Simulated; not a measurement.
Crystal: TiPd.

```
Pd Ti
1.0
     3.18000    0.00000    0.00000
     0.00000    3.18000    0.00000
     0.00000    0.00000    3.18000
Pd Ti
1 1
Direct
  0.00000 0.00000 0.00000
  0.50000 0.50000 0.50000
```

Program: an electronic-structure code. Alike in all runs: task band structure; potentials or basis all-electron LAPW, scalar-relativistic; no spin polarisation; cell as given; k mesh 8 × 8 × 8; cutoff (eV) 253; smearing fermi-dirac 0.05 eV; basis error allowed 0.001 eV/atom.

Q: Order these runs on this cell by their pressure, lowest first.
A. level PBEsol
B. level r2SCAN
C. level LDA

A: C (-11.5 GPa), A (-6.9 GPa), B (-3.5 GPa).

Timing: 3 timed runs behind this (inputs of 2 atoms) took 15 to 20 s of wall time each, on one thread of Arm Neoverse V1. The hosts were shared, and the program was a development build.
